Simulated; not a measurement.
# MoSe2: one candidate structure, part 2 of 3

Where does MoSe2 go from the start given, structure listed in a database for this formula (P6_3/mmc, No. 194)?

DFT PBE, scalar-relativistic, plane waves, PAW.

### Step 3. Relaxing cell and atoms

input.yaml

```yaml
crystal:
  lattice:
    - [3.3222601882, 0.0, 0.0]
    - [-1.6611300941, 2.877161721, 0.0]
    - [0.0, 0.0, 13.54295655]
  atoms:
    - { symbol: Mo, position: [0.66666667, 0.33333333, 0.75] }
    - { symbol: Mo, position: [0.33333333, 0.66666667, 0.25] }
    - { symbol: Se, position: [0.33333333, 0.66666667, 0.87222232] }
    - { symbol: Se, position: [0.66666667, 0.33333333, 0.37222232] }
    - { symbol: Se, position: [0.33333333, 0.66666667, 0.62777768] }
    - { symbol: Se, position: [0.66666667, 0.33333333, 0.12777768] }
basis:
  ecutwfc: 420
kpoints:
  mp_grid: { grid: [12, 12, 2] }
hamiltonian:
  xc: pbe
scf:
  occupations: { method: gaussian, width: 0.02 }
output:
  forces: true
  stress: true
  eigenvalues: true
  write_density: true
  write_potential: true
  elf: true
  volumetric_format: npy
relax:
  adjacent_minimum: "off"
  f_tol: 0.01
  max_steps: 80
  cell: { stress_tol: 0.05 }
```

Started as:

```bash
$ dft run input.yaml --threads 1 --pin off --max-ram 2560MiB --backend cpu --events-out ev --progress --plain --runs-dir out
```

What it wrote:

```text
Warning: RAYON_NUM_THREADS=1 ignored (pool sized by the plan → 1); use --threads N
Engine: dft, x86_64-unknown-linux-gnu
Pseudopotentials: kind: paw
Pseudopotential: Mo, paw, valence charge 14, recommended cutoff 420 eV (normal), Mo.paw
Pseudopotential: Se, paw, valence charge 16, recommended cutoff 420 eV (normal), Se.paw
Functional definition: PBE
  parameter kappa = 0.804
  parameter beta = 0.06672455060314922
  exchange = pbe_x(kappa = kappa, mu = beta*pi^2/3)
  correlation = pbe_c(beta = beta)
Crystal: 6 atoms, lattice volume = 129.453 Å³
Basis set: ecut = 420 eV, 2541 PW (Γ), exchange–correlation on 48×48×192 points (8 copies of the dense FFT grid, shifted against one another)
Bands: 56, of which v1, the nominal top of the filled ones, is band 46 counted from 1 (45 counted from 0)
Symmetry: 24 space group operations
Space group: P63/mmc (ITA 194), of the structure as read, at distance tolerance 5.1e-5 Å
k-points: 38 of 288
Non-local potential: Mo, projectors of the file, l = 0: 3, l = 1: 2, l = 2: 2, l = 3: 1
Non-local potential: Se, projectors of the file, l = 0: 2, l = 1: 2, l = 2: 3, l = 3: 1
PAW form: soft (Blöchl's): semilocal exchange-correlation on the pseudo side does not see the compensation charge
PAW one-centre angular grid: Mo, 590 points (default); XC on 64 Gauss nodes
PAW one-centre angular grid: Se, 590 points (default); XC on 64 Gauss nodes
Initial density: superposition of atomic densities (neutral atoms: chi_scale 0, normalization atom), corrected by the library's trained network
Initial wavefunctions: pseudopotential atomic-orbital guess
Functional: x = pbe(κ = 0.804, μ = 0.2195149727645171), c = pbe(β = 0.06672455060314922)
SCF iter   1: F=—  HF=-31792.421855 eV  |F-HF|=—  |Δ(HF+E_count)|=         —  Δρ=4.62e-3  dr2=6.69e-3  ethr=1.77e-3  ⟨swp⟩=6.6  Hψ=7615  notcnv=0  defer=2
preconditioner: auto → Resta (q_TF=auto, 2.577 Å⁻¹)  ε∞=6.3  [insulator: Δε(μ)=1.063 eV  Ē_g=8.486 eV  σ=0.020 eV  W_gap=1.00  n_scr=40 (ndim 8)  ℏωp=19.6 eV  f_vac=0.109  D(μ)=0.00/eV (n_scr^D=0)  ε∞_Penn≈6.3]
SCF iter   2: F=—  HF=-31792.431183 eV  |F-HF|=—  |Δ(HF+E_count)|=   9.33e-3  Δρ=2.66e-3  dr2=2.51e-3  ethr=7.27e-6  ⟨swp⟩=2.2  Hψ=3651  notcnv=0  defer=76
SCF iter   3: F=—  HF=-31792.435675 eV  |F-HF|=—  |Δ(HF+E_count)|=   4.49e-3  Δρ=8.46e-4  dr2=1.98e-3  ethr=2.73e-6  ⟨swp⟩=2.0  Hψ=3040  notcnv=0  defer=76
SCF iter   4: F=—  HF=-31792.435479 eV  |F-HF|=—  |Δ(HF+E_count)|=   1.96e-4  Δρ=1.38e-4  dr2=2.38e-5  ethr=2.15e-6  ⟨swp⟩=2.5  Hψ=2667  notcnv=0  defer=76
SCF iter   5: F=—  HF=-31792.435490 eV  |F-HF|=—  |Δ(HF+E_count)|=   1.05e-5  Δρ=4.45e-5  dr2=5.75e-6  ethr=2.58e-8  ⟨swp⟩=2.2  Hψ=3217  notcnv=0  defer=76
SCF iter   6: F=—  HF=-31792.435492 eV  |F-HF|=—  |Δ(HF+E_count)|=   2.47e-6  Δρ=1.96e-5  dr2=1.18e-6  ethr=6.26e-9  ⟨swp⟩=2.3  Hψ=3101  notcnv=0  defer=76
SCF iter   7: F=—  HF=-31792.435492 eV  |F-HF|=—  |Δ(HF+E_count)|=   2.77e-7  Δρ=7.65e-6  dr2=1.14e-7  ethr=1.28e-9  ⟨swp⟩=2.1  Hψ=2772  notcnv=0  defer=76
SCF iter   8: F=-31792.435492 eV  HF=-31792.435492 eV  |F-HF|=7.99e-9  |Δ(HF+E_count)|=   3.82e-8  Δρ=1.80e-6  dr2=3.43e-9  ethr=1.09e-10  ⟨swp⟩=13.2  Hψ=15324  notcnv=0
SCF 1 converged in 8 iterations: F = -31792.435492 eV  dr2 = 3.43e-9
relax step   1: F+E_penalty+E_count = -31792.43549233 eV  Δ(F+E_penalty+E_count) = +0.000e0 eV  max|allowed force component| = 1.781e-1 eV/Å  Δτ_max = 0.0000 Å  P = +1.217 GPa  Ω = 129.453 Å³  (8 SCF iters, dr2 threshold 1.00e-7 eV, accepted)
Crystal: 6 atoms, lattice volume = 132.415 Å³
Basis set: ecut = 420 eV, 2627 PW (Γ), exchange–correlation on 48×48×192 points (8 copies of the dense FFT grid, shifted against one another)
Initial density: handed on by an earlier stage of this run
Initial wavefunctions: those handed on with the density
iter 1 solved again at ethr=5.44e-6 eV; its pass at ethr=3.10e-3 eV (dr2=5.00e-3 eV) is discarded
SCF iter   1: F=—  HF=-31792.447902 eV  |F-HF|=—  |Δ(HF+E_count)|=         —  Δρ=2.14e-3  dr2=4.79e-3  ethr=5.44e-6  ⟨swp⟩=2.8  Hψ=10824  notcnv=0
preconditioner: auto → Resta (q_TF=auto, 2.568 Å⁻¹)  ε∞=6.3  [insulator: Δε(μ)=1.158 eV  Ē_g=8.393 eV  σ=0.020 eV  W_gap=1.00  n_scr=40 (ndim 8)  ℏωp=19.4 eV  f_vac=0.133  D(μ)=0.00/eV (n_scr^D=0)  ε∞_Penn≈6.3]
SCF iter   2: F=—  HF=-31792.447177 eV  |F-HF|=—  |Δ(HF+E_count)|=   7.24e-4  Δρ=1.20e-3  dr2=1.58e-3  ethr=5.21e-6  ⟨swp⟩=2.0  Hψ=2341  notcnv=0
SCF iter   3: F=—  HF=-31792.447036 eV  |F-HF|=—  |Δ(HF+E_count)|=   1.41e-4  Δρ=2.19e-4  dr2=1.12e-4  ethr=1.72e-6  ⟨swp⟩=2.1  Hψ=3214  notcnv=0
SCF iter   4: F=—  HF=-31792.447113 eV  |F-HF|=—  |Δ(HF+E_count)|=   7.64e-5  Δρ=1.71e-4  dr2=7.90e-5  ethr=1.21e-7  ⟨swp⟩=2.3  Hψ=3062  notcnv=0
SCF iter   5: F=—  HF=-31792.447120 eV  |F-HF|=—  |Δ(HF+E_count)|=   7.52e-6  Δρ=6.92e-5  dr2=2.17e-5  ethr=8.59e-8  ⟨swp⟩=2.0  Hψ=2588  notcnv=0
SCF iter   6: F=—  HF=-31792.447121 eV  |F-HF|=—  |Δ(HF+E_count)|=   1.00e-6  Δρ=2.56e-5  dr2=2.56e-6  ethr=2.36e-8  ⟨swp⟩=2.7  Hψ=3606  notcnv=0
SCF iter   7: F=-31792.447124 eV  HF=-31792.447123 eV  |F-HF|=1.97e-7  |Δ(HF+E_count)|=   2.32e-6  Δρ=6.37e-6  dr2=8.52e-8  ethr=6.52e-10  ⟨swp⟩=11.2  Hψ=17403  notcnv=0
SCF 2 converged in 7 iterations: F = -31792.447124 eV  dr2 = 8.52e-8
relax step   2: F+E_penalty+E_count = -31792.44712358 eV  Δ(F+E_penalty+E_count) = -1.163e-2 eV  max|allowed force component| = 2.087e-1 eV/Å  Δτ_max = 0.0165 Å  P = -0.497 GPa  Ω = 132.415 Å³  energy of the carried Pulay correction = -3.693e-4 eV  (7 SCF iters, dr2 threshold 6.00e-7 eV, accepted)
Crystal: 6 atoms, lattice volume = 135.640 Å³
Basis set: ecut = 420 eV, 2711 PW (Γ), exchange–correlation on 48×48×192 points (8 copies of the dense FFT grid, shifted against one another)
iter 1 solved again at ethr=1.86e-5 eV; its pass at ethr=3.10e-3 eV (dr2=1.71e-2 eV) is discarded
SCF iter   1: F=—  HF=-31792.461050 eV  |F-HF|=—  |Δ(HF+E_count)|=         —  Δρ=3.06e-3  dr2=1.70e-2  ethr=1.86e-5  ⟨swp⟩=2.5  Hψ=9461  notcnv=0
preconditioner: auto → Resta (q_TF=auto, 2.557 Å⁻¹)  ε∞=6.2  [insulator: Δε(μ)=1.225 eV  Ē_g=8.382 eV  σ=0.020 eV  W_gap=1.00  n_scr=52 (ndim 8)  ℏωp=19.1 eV  f_vac=0.155  D(μ)=0.00/eV (n_scr^D=0)  ε∞_Penn≈6.2]
SCF iter   2: F=—  HF=-31792.457602 eV  |F-HF|=—  |Δ(HF+E_count)|=   3.45e-3  Δρ=1.63e-3  dr2=4.28e-3  ethr=1.84e-5  ⟨swp⟩=2.0  Hψ=2800  notcnv=0
SCF iter   3: F=—  HF=-31792.456913 eV  |F-HF|=—  |Δ(HF+E_count)|=   6.89e-4  Δρ=6.43e-4  dr2=1.53e-3  ethr=4.65e-6  ⟨swp⟩=3.0  Hψ=4179  notcnv=0
SCF iter   4: F=—  HF=-31792.456777 eV  |F-HF|=—  |Δ(HF+E_count)|=   1.36e-4  Δρ=2.75e-4  dr2=1.70e-4  ethr=1.66e-6  ⟨swp⟩=2.0  Hψ=2317  notcnv=0
SCF iter   5: F=—  HF=-31792.456850 eV  |F-HF|=—  |Δ(HF+E_count)|=   7.33e-5  Δρ=6.27e-5  dr2=1.72e-5  ethr=1.84e-7  ⟨swp⟩=2.0  Hψ=2619  notcnv=0
SCF iter   6: F=—  HF=-31792.456862 eV  |F-HF|=—  |Δ(HF+E_count)|=   1.19e-5  Δρ=2.31e-5  dr2=1.51e-6  ethr=1.87e-8  ⟨swp⟩=3.0  Hψ=3837  notcnv=0
SCF iter   7: F=-31792.456864 eV  HF=-31792.456864 eV  |F-HF|=2.98e-7  |Δ(HF+E_count)|=   1.68e-6  Δρ=8.48e-6  dr2=1.40e-7  ethr=6.52e-10  ⟨swp⟩=11.6  Hψ=18455  notcnv=0
SCF 3 converged in 7 iterations: F = -31792.456864 eV  dr2 = 1.40e-7
relax step   3: F+E_penalty+E_count = -31792.45686434 eV  Δ(F+E_penalty+E_count) = -9.741e-3 eV  max|allowed force component| = 4.462e-2 eV/Å  Δτ_max = 0.0395 Å  P = -0.389 GPa  Ω = 135.640 Å³  energy of the carried Pulay correction = -7.620e-4 eV  (7 SCF iters, dr2 threshold 6.00e-7 eV, accepted)
[... 12 lines left out ...]
relax step   4: F+E_penalty+E_count = -31792.46083235 eV  Δ(F+E_penalty+E_count) = -3.968e-3 eV  max|allowed force component| = 4.961e-2 eV/Å  Δτ_max = 0.0303 Å  P = +0.208 GPa  Ω = 137.442 Å³  energy of the carried Pulay correction = -9.773e-4 eV  (7 SCF iters, dr2 threshold 6.00e-7 eV, accepted)
[... 12 lines left out ...]
relax step   5: F+E_penalty+E_count = -31792.46268061 eV  Δ(F+E_penalty+E_count) = -1.848e-3 eV  max|allowed force component| = 2.220e-3 eV/Å  Δτ_max = 0.0208 Å  P = +0.019 GPa  Ω = 139.454 Å³  energy of the carried Pulay correction = -1.214e-3 eV  (7 SCF iters, dr2 threshold 6.00e-7 eV, accepted)
[... 14 lines left out ...]
relax step   6: F+E_penalty+E_count = -31792.46302567 eV  Δ(F+E_penalty+E_count) = -3.451e-4 eV  max|allowed force component| = 1.260e-2 eV/Å  Δτ_max = 0.0218 Å  P = +0.063 GPa  Ω = 141.353 Å³  energy of the carried Pulay correction = -1.435e-3 eV  (9 SCF iters, dr2 threshold 1.04e-8 eV, accepted)
[... 11 lines left out ...]
relax step   7: F+E_penalty+E_count = -31792.46302509 eV  Δ(F+E_penalty+E_count) = +5.813e-7 eV  max|allowed force component| = 4.739e-3 eV/Å  Δτ_max = 0.0021 Å  P = -0.023 GPa  Ω = 141.655 Å³  energy of the carried Pulay correction = -1.469e-3 eV  (7 SCF iters, dr2 threshold 3.00e-8 eV, accepted)
Basis set: ecut = 420 eV, 2821 PW (Γ), exchange–correlation on 48×48×200 points (8 copies of the dense FFT grid, shifted against one another)
Initial wavefunctions: pseudopotential atomic-orbital guess (no wavefunctions were taken with the density)
iter 1 solved again at ethr=6.02e-8 eV; its pass at ethr=3.10e-3 eV (dr2=5.54e-5 eV) is discarded
SCF iter   1: F=—  HF=-31792.440221 eV  |F-HF|=—  |Δ(HF+E_count)|=         —  Δρ=9.75e-4  dr2=4.01e-5  ethr=6.02e-8  ⟨swp⟩=4.1  Hψ=14258  notcnv=0
preconditioner: auto → Resta (q_TF=auto, 2.539 Å⁻¹)  ε∞=6.0  [insulator: Δε(μ)=1.394 eV  Ē_g=8.388 eV  σ=0.020 eV  W_gap=1.00  n_scr=52 (ndim 8)  ℏωp=18.7 eV  f_vac=0.190  D(μ)=0.00/eV (n_scr^D=0)  ε∞_Penn≈6.0]
SCF iter   2: F=—  HF=-31792.456821 eV  |F-HF|=—  |Δ(HF+E_count)|=   1.66e-2  Δρ=4.95e-4  dr2=1.13e-5  ethr=4.36e-8  ⟨swp⟩=3.0  Hψ=3518  notcnv=0
SCF iter   3: F=—  HF=-31792.464449 eV  |F-HF|=—  |Δ(HF+E_count)|=   7.63e-3  Δρ=1.38e-4  dr2=3.71e-6  ethr=1.23e-8  ⟨swp⟩=2.1  Hψ=3188  notcnv=0
SCF iter   4: F=—  HF=-31792.465095 eV  |F-HF|=—  |Δ(HF+E_count)|=   6.46e-4  Δρ=1.33e-5  dr2=2.77e-7  ethr=4.03e-9  ⟨swp⟩=2.1  Hψ=2822  notcnv=0
SCF iter   5: F=—  HF=-31792.465099 eV  |F-HF|=—  |Δ(HF+E_count)|=   4.28e-6  Δρ=4.02e-6  dr2=5.20e-8  ethr=3.01e-10  ⟨swp⟩=2.0  Hψ=2665  notcnv=0
SCF iter   6: F=—  HF=-31792.465099 eV  |F-HF|=—  |Δ(HF+E_count)|=   2.88e-7  Δρ=9.74e-7  dr2=4.68e-9  ethr=5.65e-11  ⟨swp⟩=2.0  Hψ=2876  notcnv=0
SCF iter   7: F=—  HF=-31792.465099 eV  |F-HF|=—  |Δ(HF+E_count)|=  3.27e-10  Δρ=5.50e-7  dr2=1.07e-9  ethr=5.09e-12  ⟨swp⟩=2.0  Hψ=3762  notcnv=0
SCF iter   8: F=—  HF=-31792.465099 eV  |F-HF|=—  |Δ(HF+E_count)|=   1.85e-9  Δρ=1.94e-7  dr2=8.57e-11  ethr=1.17e-12  ⟨swp⟩=2.0  Hψ=2799  notcnv=0
SCF iter   9: F=-31792.465099 eV  HF=-31792.465099 eV  |F-HF|=3.64e-11  |Δ(HF+E_count)|=  2.40e-10  Δρ=6.30e-8  dr2=1.41e-11  ethr=1.00e-12  ⟨swp⟩=6.3  Hψ=8799  notcnv=0
SCF 8 converged in 9 iterations: F = -31792.465099 eV  dr2 = 1.41e-11
relax step   8: F+E_penalty+E_count = -31792.46509942 eV  Δ(F+E_penalty+E_count) = -2.074e-3 eV  max|allowed force component| = 5.092e-3 eV/Å  Δτ_max = 0.0000 Å  P = -0.010 GPa  Ω = 141.655 Å³  stress off target by 1.98e-2 GPa  SCF on the basis re-selected at this cell (its energy is not comparable with the rows above)  (9 SCF iters)
basis re-selected at this cell: Δ(F+E_penalty+E_count) = -2.074e-3 eV, ΔP = +0.013 GPa vs the last step (what re-selecting the basis moved, of the pressure what is left beyond the Pulay correction that the steps carried, after the strain that the cell walked since its last selection, with what the two solves' SCF thresholds leave and, on support functions, any second-order correction that the steps lacked; it is no measure of the basis error at this ecutwfc). The dense FFT grid was sized anew with the basis: this SCF ran on 24×24×100 points, the steps before it on 24×24×96, so part of this shift can come from that change (see relax.cell in the input reference). This SCF's stress stands 1.98e-2 GPa from its target on what of the cell is left free (relax.cell.stress_tol is 5.00e-2 GPa) and its largest allowed force component is 5.09e-3 eV/Å (relax.f_tol is 1.00e-2 eV/Å): within both
SCF converged after 9 iterations
Free energy (F): -31792.465099 eV
Harris-Foulkes:  -31792.465099 eV  (|F-HF|=3.64e-11)
Internal energy: -31792.465099 eV  (E = F + TS)
E sigma→0 (E₀):  -31792.465099 eV
Fermi energy:    10.247873 eV
--- Per-component energies (eV) ---
  E_band       = -1856.944312
  E_kinetic    = 1356.056225
  E_local      = -14953.464091  (includes V_loc(G=0)·N_el)
  E_nonlocal   = -2095.865354
  E_hartree    = 7050.515252
  E_xc         = -784.383204
  E_vxc        = -851.520492  (∫ρ·V_xc dr)
  E_paw        = -14048.364485  (= ΣΔE_a)
  E_vpaw       = 586.820836  (= ΣTr[D̂ρ^β])
  E_aug_tail   = -0.002262  (compensation charges beyond the density's cutoff)
  E_ewald      = -8316.957180
  E_smearing   = -0.000000  (= −TS)
  E_closure    = -0.000000  (closes the sum)
  Σ components = -31792.465099   (vs F -31792.465099, Δ=0.00e0)
--- Forces (eV/Å), atoms counted from 1 ---
  atom   1  Mo    -0.00000000    -0.00000000    -0.00000000
  atom   2  Mo     0.00000000     0.00000000     0.00000000
  atom   3  Se     0.00000000     0.00000000    -0.00509180
  atom   4  Se    -0.00000000    -0.00000000    -0.00509180
  atom   5  Se     0.00000000     0.00000000     0.00509180
  atom   6  Se    -0.00000000    -0.00000000     0.00509180
  max |Σ_I F_I| component: 3.47e-18 eV/Å
--- Stress (GPa, compression-positive) ---
       -0.019802      -0.000000       0.000000
       -0.000000      -0.019802       0.000000
        0.000000       0.000000       0.008367
  P = ⅓ Tr σ = -0.0104 GPa (-0.104 kbar)
--- Band table (eV; the first three rows and the last of 38) ---
  k-point 0: bands = ["-51.3146", "-51.3146", "-37.8452", "-37.8452", "-37.8452", "-37.8452", "-37.8449", "-37.8449", "-37.8449", "-37.8449", "-37.8048", "-37.8048", "-37.8048", "-37.8048", "-37.8039", "-37.8039", "-37.8039", "-37.8039", "-37.7892", "-37.7892", "-37.7871", "-37.7871", "-25.4533", "-25.4533", "-25.2910", "-25.2910", "-25.2910", "-25.2910", "-4.6530", "-4.6098", "-3.6715", "-3.6030", "3.9984", "4.3184", "7.2429", "7.3974", "7.3974", "7.3992", "7.3992", "8.2303", "8.3687", "8.3687", "8.3740", "8.3740", "9.0410", "9.5502", "12.3431", "12.3431", "12.3529", "12.3529", "12.5678", "12.5678", "12.5959", "12.5959", "14.6295", "15.4417"]
  k-point 1: bands = ["-51.3146", "-51.3146", "-37.8452", "-37.8452", "-37.8452", "-37.8452", "-37.8449", "-37.8449", "-37.8449", "-37.8449", "-37.8048", "-37.8048", "-37.8048", "-37.8048", "-37.8039", "-37.8039", "-37.8039", "-37.8039", "-37.7892", "-37.7892", "-37.7871", "-37.7871", "-25.4533", "-25.4533", "-25.2909", "-25.2909", "-25.2909", "-25.2909", "-4.6321", "-4.6321", "-3.6366", "-3.6366", "4.1468", "4.1468", "7.3983", "7.3983", "7.3983", "7.3983", "7.6683", "7.6683", "8.3714", "8.3714", "8.3714", "8.3714", "9.3744", "9.3744", "12.3477", "12.3477", "12.3477", "12.3477", "12.5822", "12.5822", "12.5822", "12.5822", "15.0128", "15.0128"]
  k-point 2: bands = ["-51.3132", "-51.3132", "-37.8452", "-37.8452", "-37.8450", "-37.8450", "-37.8449", "-37.8449", "-37.8447", "-37.8447", "-37.8049", "-37.8049", "-37.8049", "-37.8048", "-37.8040", "-37.8040", "-37.8039", "-37.8039", "-37.7891", "-37.7890", "-37.7870", "-37.7869", "-25.4498", "-25.4497", "-25.3073", "-25.3073", "-25.2947", "-25.2947", "-4.5609", "-4.5181", "-3.6201", "-3.5535", "4.1130", "4.4323", "7.0643", "7.1540", "7.1575", "7.4898", "7.4925", "7.6958", "8.2152", "8.2216", "8.4224", "8.7319", "9.0407", "9.4732", "12.0705", "12.1099", "12.1253", "12.2616", "12.4239", "12.4578", "12.4811", "12.4994", "15.1025", "15.9461"]
  k-point 37: bands = ["-51.2912", "-51.2912", "-37.8434", "-37.8434", "-37.8427", "-37.8427", "-37.8426", "-37.8426", "-37.8424", "-37.8424", "-37.8063", "-37.8063", "-37.8055", "-37.8055", "-37.8049", "-37.8049", "-37.8044", "-37.8044", "-37.7872", "-37.7872", "-37.7849", "-37.7849", "-25.4720", "-25.4720", "-25.4415", "-25.4415", "-25.3938", "-25.3938", "-2.6688", "-2.6688", "-2.5604", "-2.5604", "4.5584", "4.5584", "5.0554", "5.0554", "5.6015", "5.6015", "6.1239", "6.1239", "6.6296", "6.6296", "7.4153", "7.4153", "9.5240", "9.5240", "10.9714", "10.9714", "12.0985", "12.0985", "12.5543", "12.5543", "13.8099", "13.8099", "16.0408", "16.0408"]
--- Relaxed structure (7 steps of the walk, 7 accepted, 1 SCFs on fresh bases) ---
  F+E_penalty+E_count = -31792.46509942 eV   max|allowed force component| = 5.092e-3 eV/Å   (the final SCF, on the basis selected at the relaxed cell)
  cell:  # Å, volume = 141.6545 Å³
    - [3.321020327561146, 6.587729607486156e-37, 8.432293897582278e-35]
    - [-1.660510163780573, 2.87608797015247, 2.039074037844673e-33]
    - [3.437364426683348e-34, 9.796488616047546e-33, 14.830534728262165]
  atoms:
    - { symbol: Mo, position: [0.6666666666666665, 0.3333333333333333, 0.75] }
    - { symbol: Mo, position: [0.3333333333333333, 0.6666666666666666, 0.25] }
    - { symbol: Se, position: [0.3333333333333333, 0.6666666666666666, 0.8625332435946499] }
    - { symbol: Se, position: [0.6666666666666665, 0.3333333333333333, 0.3625332435946498] }
    - { symbol: Se, position: [0.3333333333333333, 0.6666666666666666, 0.6374667564053502] }
    - { symbol: Se, position: [0.6666666666666665, 0.3333333333333333, 0.13746675640535025] }
```

It took 2.1 min on 1 thread of Intel Xeon Platinum 8375C at 2.90GHz (Ice Lake), shared host; peak memory 0.56 GiB.

Step by step:

```csv
step,energy from step 1 (eV/cell),largest force component (eV/Å),pressure (GPa),volume (Å³)
1,0.0000,0.1781,1.22,129.45
2,-0.0116,0.2087,-0.50,132.42
3,-0.0214,0.0446,-0.39,135.64
4,-0.0253,0.0496,0.21,137.44
5,-0.0272,0.0022,0.02,139.45
6,-0.0275,0.0126,0.06,141.35
7,-0.0275,0.0047,-0.02,141.65
8,-0.0296,0.0051,-0.01,141.65
```

Step 1 is the start. Step 8 repeats the geometry before it on a plane-wave basis chosen anew for that cell, so its energy need not be comparable with the rows above.

|  | before | after | change |
| --- | --- | --- | --- |
| a (Å) | 3.322 | 3.321 | 0.0 % |
| b (Å) | 3.322 | 3.321 | 0.0 % |
| c (Å) | 13.543 | 14.831 | +9.5 % |
| volume (Å³/atom) | 21.58 | 23.61 | +9.4 % |
| shortest distance (Å) | 2.534 | 2.542 | +0.3 % |
| space group (0.01 Å) | P6_3/mmc | P6_3/mmc | same |

The end holds layers, chains or molecules that no bond joins, and this functional has no dispersion term, so the space between them comes out too large.

The run keeps the 24 symmetry operations of the start, so it could not have lowered the symmetry.

Density in a lattice plane of the grid's cell (edges 3.32 and 14.83 Å, at 0.333 of the third edge), which holds Mo and Se.

Values in e/Å³, 12 rows by 6 columns:
```
0.15 0.22 0.15 0.06 0.04 0.06
0.39 0.48 0.40 0.30 0.30 0.29
0.40 0.20 0.43 4.24 6.46 4.28
0.39 0.48 0.40 0.29 0.29 0.29
0.15 0.22 0.15 0.06 0.04 0.06
0.01 0.01 0.01 0.02 0.02 0.02
0.15 0.05 0.15 0.58 1.09 0.57
0.39 0.19 0.40 1.82 8.16 1.74
0.40 0.77 0.43 0.23 0.21 0.23
0.39 0.19 0.40 1.94 9.49 1.84
0.15 0.05 0.15 0.59 1.15 0.58
0.01 0.01 0.01 0.02 0.02 0.02
```
Columns run along the first of these edges and rows up along the second, over one cell in 6 and 12 even steps from the bottom left corner. Atoms in the plane (fractional): Mo at (0.67, 0.75), Se at (0.67, 0.36), Se at (0.67, 0.14).

ELF in the same plane.

Ten even steps from ' ' (0.01) to '@' (0.87):
```
--++--      
##%%##::  ::
######==::--
--**----##--
::--::%%==%%
--**--==**--
######==::--
##%%##::  ::
--++--      
            
--  --@@@@@@
##..##@@%%@@
##::####..##
--..--######
::==::::::::
--..--######
##::####..##
##..##@@%%@@
--  --@@@@@@
            
```
Columns run along the first of these edges and rows up along the second, over one cell in 6 and 20 even steps from the bottom left corner. Atoms in the plane (fractional): Mo at (0.67, 0.75), Se at (0.67, 0.36), Se at (0.67, 0.14).

Both are smooth fields of the valence electrons: close to the nuclei they are not physical.

Maxima of ELF outside the ion cores: 0.89 beside Se, off the lines to its neighbours, 1.0 Å from Se; 0.79 on the Se–Mo line, 0.9 Å from Se.

[end of part 2 of 3]
